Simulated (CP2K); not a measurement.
**Bi: equation of state with PBE**

The system is Bi.

```
CELL_PARAMETERS angstrom
4.72898 0.00000 0.00000
2.55449 3.97968 0.00000
2.55449 1.39577 3.72688
ATOMIC_POSITIONS crystal
Bi 0.76600 0.76600 0.76600
Bi 0.23400 0.23400 0.23400
```

```json
{
  "Program": "CP2K 2026.2",
  "Task": "equation of state",
  "Functional": "PBE",
  "Potentials or basis": "POTENTIAL_UZH Bi GTH-PBE-q5; TZVP-MOLOPT-PBE-GTH basis",
  "Density cutoff": "6123 eV",
  "k mesh": "7 × 7 × 7",
  "Occupations": "fermi-dirac, width 0.05 eV",
  "Spin": "no spin polarisation",
  "SCF solver": "diagonalisation with k points",
  "Quickstep method": "GPW",
  "EPS_DEFAULT": "1.0E-10",
  "EPS_SCF": "1.0E-6",
  "MAX_SCF": "100",
  "SCF_GUESS": "ATOMIC",
  "k points reduced by the point group": "yes",
  "Mesh centred on Gamma": "yes",
  "CHOLESKY": "OFF",
  "EPS_EIGVAL": "1.0E-7",
  "MIXING METHOD": "BROYDEN_MIXING",
  "MIXING ALPHA": "0.4",
  "NBUFFER": "8",
  "NGRIDS": "5",
  "Basis sets": "Bi TZVP-MOLOPT-PBE-GTH-q5",
  "Potentials": "Bi GTH-PBE-q5 of POTENTIAL_UZH",
  "ADDED_MOS": "[10]",
  "REL_CUTOFF (Ry)": "60 Ry",
  "MIXING BETA (1/bohr)": "1.5 1/bohr",
  "CUTOFF of the grids": "450 Ry"
}
```

```json
{"Equilibrium volume": "37.05 Å³/atom (rough: see the caveat)", "Bulk modulus at fixed shape and positions": "43 GPa (rough)"}
```

Energy against volume, from the lowest point:
```
volume (Å³/atom)  energy (meV/atom)
          32.965              75.43
          33.667              49.73
          34.368              30.04
          35.070              15.74
          35.771               6.30
          36.472               1.20
          37.174               0.00
```

All runs of the series together: 3.8 min on 1 thread of Intel(R) Xeon(R) Platinum 8488C (Sapphire Rapids), on a shared host.

Caveat: the minimum lies near or beyond the end of the volumes run; the cell was scaled at fixed shape and fractional positions, which overstates the stiffness of a crystal with free parameters, most of all of layers and chains; the basis of atomic orbitals isn't converged, which shifts pressures, moduli and gaps.
